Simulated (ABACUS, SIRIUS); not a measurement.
Given: the input of a run of ABACUS 3.10.1 on MnNi3. 

The input INPUT:

```
INPUT_PARAMETERS
suffix              MnNi3
calculation         scf
basis_type          pw
pseudo_dir          ./
symmetry            1
dft_functional      pbesol
ecutwfc             98
pseudo_rcut         7
nspin               2
nbands              46
ks_solver           dav
smearing_method     fd
smearing_sigma      0.00367493
scf_thr             1e-08
scf_nmax            100
mixing_type         broyden
mixing_beta         0.4
cal_force           1
cal_stress          1
out_chg             1
out_pot             2
out_elf             1
```

STRU

```
ATOMIC_SPECIES
Ni 58.6934 Ni.upf
Mn 54.9380 Mn.upf

LATTICE_CONSTANT
1.8897261246

LATTICE_VECTORS
3.5930000000 0.0000000000 0.0000000000
0.0000000000 3.5930000000 0.0000000000
0.0000000000 0.0000000000 3.5930000000

ATOMIC_POSITIONS
Direct

Ni
0.0
3
0.5000000000 0.5000000000 0.0000000000 1 1 1 mag 1
0.5000000000 0.0000000000 0.5000000000 1 1 1 mag 1
0.0000000000 0.5000000000 0.5000000000 1 1 1 mag 1

Mn
0.0
1
0.0000000000 0.0000000000 0.0000000000 1 1 1 mag 4
```

Contents of KPT:

```
K_POINTS
0
Gamma
7 7 7 0 0 0
```

Potentials or basis: PseudoDojo NC SR 0.4.1 PBEsol standard, plane waves.

The run is started by

```console
$ OMP_NUM_THREADS=1 mpirun -np 4 abacus > log
```

Task: What does the same run look like in SIRIUS 7.12.0? Potentials or basis there: all-electron FP-LAPW, apw+lo standard.

Result: As run (cutoffs and basis follow the program's own potentials, and thresholds, step limits or extra output files can differ):

The input sirius.json:

```json
{
  "control": {
    "processing_unit": "cpu",
    "std_evp_solver_name": "lapack",
    "gen_evp_solver_name": "lapack",
    "verbosity": 2,
    "print_forces": true,
    "ortho_rf": true,
    "use_second_variation": true,
    "rmt_max": 3.0,
    "num_bands_to_print": 24,
    "save_wf": true
  },
  "parameters": {
    "electronic_structure_method": "full_potential_lapwlo",
    "xc_functionals": ["XC_GGA_X_PBE_SOL", "XC_GGA_C_PBE_SOL"],
    "core_relativity": "dirac",
    "valence_relativity": "iora",
    "num_fv_states": 60,
    "smearing": "fermi_dirac",
    "smearing_width": 0.0018374661,
    "pw_cutoff": 20,
    "gk_cutoff": 3.81,
    "lmax_apw": 10,
    "lmax_rho": 8,
    "lmax_pot": 8,
    "num_mag_dims": 1,
    "auto_rmt": 0,
    "ngridk": [7, 7, 7],
    "shiftk": [0, 0, 0],
    "num_dft_iter": 80,
    "energy_tol": 1e-07,
    "density_tol": 1e-05,
    "use_symmetry": true
  },
  "settings": {"tol_ne": 1e-10},
  "iterative_solver": {"type": "exact"},
  "mixer": {"type": "anderson", "beta": 0.4, "max_history": 8},
  "unit_cell": {
    "lattice_vectors": [[6.7897859658, 0.0, 0.0], [0.0, 6.7897859658, 0.0], [0.0, 0.0, 6.7897859658]],
    "atom_types": ["Mn", "Ni"],
    "atom_files": {"Mn": "Mn.json", "Ni": "Ni.json"},
    "atoms": {
      "Mn": [[0.0, 0.0, 0.0, 0.0, 0.0, 4.0]],
      "Ni": [[0.5, 0.5, 0.0, 0.0, 0.0, 1.0], [0.5, 0.0, 0.5, 0.0, 0.0, 1.0], [0.0, 0.5, 0.5, 0.0, 0.0, 1.0]]
    }
  }
}
```

Potentials or basis: all-electron FP-LAPW, apw+lo standard.

The run is started by

```bash
$ OMP_NUM_THREADS=1 sirius.scf --input=sirius_start.json --output=start.json
$ OMP_NUM_THREADS=1 sirius.scf --input=sirius.json --output=output.json --task=1
```

Both were run:

|  | ABACUS | SIRIUS |
| --- | --- | --- |
| Net moment | 4.88 μB per cell | 4.78 μB per cell |

The magnetic state is the one that the start led to; the real crystal's order can differ.

The cell lies far from this level's equilibrium.

Wall times with 4 atoms in the input: PBEsol single point in ABACUS, 72 s on 4 MPI ranks of AMD EPYC 7R43 (Zen 3). Each time covers all that its run computed. The hosts were shared, so the times are rough.
